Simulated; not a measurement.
All numbers below come from DFT PBE, scalar-relativistic, plane waves, PAW. Settings: cutoff 420 eV, Γ-centred meshes spaced at most about 0.3 Å⁻¹, and about 0.25 Å⁻¹ or finer for metals (2π included), Gaussian smearing. No spin polarisation.

All energies are static (0 K, no zero-point motion).

Question: Order these relaxed structures of In₂Au by energy, lowest first, with the energy over the lowest of them.
A. Space group P-3m1 (No. 164), trigonal, a = 3.633 Å, c = 6.399 Å. In is surrounded by 3 Au at 2.87 Å, 3 In at 3.25 Å and 6 In at 3.63 Å; Au is surrounded by 6 In at 2.87 Å and 6 Au at 3.63 Å.
B. Space group P4/mmm (No. 123), tetragonal, a = 5.452 Å, c = 3.152 Å. Around In lie 2 Au at 2.73 Å and 2 In at 3.15 Å; around Au lie 4 In at 2.73 Å and 2 Au at 3.15 Å.

Answer: A (0 meV/atom), B (239 meV/atom). Forms: A cadmium iodide type, P-3m1; B P4/mmm. Counting all near atoms (those within 1.25 times the shortest distance at each site; a plus sign parts nearer from farther groups): A has In 3+3, Au 6; B has In 2+2, Au 4+2. Both come from invented guesses. The lowest form computed isn't among them: it has the fluorite type, space group Fm-3m (No. 225), 25.0 Å³/atom, is reached from a cell as deposited in COD and lies 117 meV/atom below the best shown.

These runs have no spin–orbit coupling, which can matter for Au. Cells relaxed within their symmetry can be saddle points. Some types were kept out of the candidates beforehand, so the set may lack a known form.
